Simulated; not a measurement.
# InPt$_{3}$: do energies and stresses tell the same story?

The calculation used DFT r2SCAN, scalar-relativistic, plane waves, PAW.

Settings: cutoff 500 eV, Γ-centred mesh 10×10×10 on the computed 4-atom cell, Gaussian smearing of 0.10 eV; no spin polarisation.

Relaxed cell: Pm-3m, a = 4.014 Å, b = 4.014 Å, c = 4.014 Å, α = 90.00°, β = 90.00°, γ = 90.00°, 4 atoms in the primitive cell. Whether it is the stable form of this composition wasn't checked.

Energies at zero smearing and pressures from the stress tensor, at volumes with shape and atoms relaxed:
```csv
V (Å³/atom),E − E(first) (meV/atom),P (GPa)
14.231,0.00,39.33
14.716,-99.11,26.56
15.201,-162.97,15.98
15.686,-197.60,7.22
16.172,-208.06,-0.01
16.657,-198.63,-5.96
17.142,-172.87,-10.87
17.789,-117.92,-16.07
```

**Question.** Check P = −dE/dV between neighbouring volumes, and get the bulk modulus from the pressures alone.

**Answer.** With 1 eV/Å³ = 160.2 GPa:
```json
{"middle V (Å³/atom)": "14.474", "−ΔE/ΔV (GPa)": "32.732", "mean P (GPa)": "32.947"}
{"middle V (Å³/atom)": "14.959", "−ΔE/ΔV (GPa)": "21.087", "mean P (GPa)": "21.272"}
{"middle V (Å³/atom)": "15.444", "−ΔE/ΔV (GPa)": "11.438", "mean P (GPa)": "11.602"}
{"middle V (Å³/atom)": "15.929", "−ΔE/ΔV (GPa)": "3.456", "mean P (GPa)": "3.607"}
{"middle V (Å³/atom)": "16.414", "−ΔE/ΔV (GPa)": "-3.114", "mean P (GPa)": "-2.985"}
{"middle V (Å³/atom)": "16.899", "−ΔE/ΔV (GPa)": "-8.509", "mean P (GPa)": "-8.413"}
{"middle V (Å³/atom)": "17.465", "−ΔE/ΔV (GPa)": "-13.611", "mean P (GPa)": "-13.470"}
```

The two differ by 0.22 GPa at most. The mean of two end pressures misses the average over a step by about ΔV² P″/12, up to 0.20 GPa here; with that taken off 0.04 GPa remains. The stress is the derivative of the free energy, not of the energy at zero smearing, and with free energies 0.00 GPa remains. Around V = 16.172 Å³/atom, the two neighbours give B = −V ΔP/ΔV = 16.172 × 13.18 / 0.970 = 219.7 GPa, against B0 = 218.4 GPa from the Birch–Murnaghan fit of the energies.

Spin–orbit coupling is left out, which can shift energies with elements as heavy as these.

Wall times with 4 atoms in the input, where recorded: r2SCAN single point (8 runs), 16 to 77 s each on one thread of Arm Neoverse V1; r2SCAN cell relaxation, 73 s on one thread of Intel Xeon Platinum 8375C (Ice Lake). Launch command: `dft run input.yaml --threads 1 --pin off --max-ram 2560MiB --backend cpu --events-out ev --progress --plain --runs-dir out`. The times give a sense of scale, and aren't a controlled comparison. The hosts were shared with other jobs. The program was a development build.
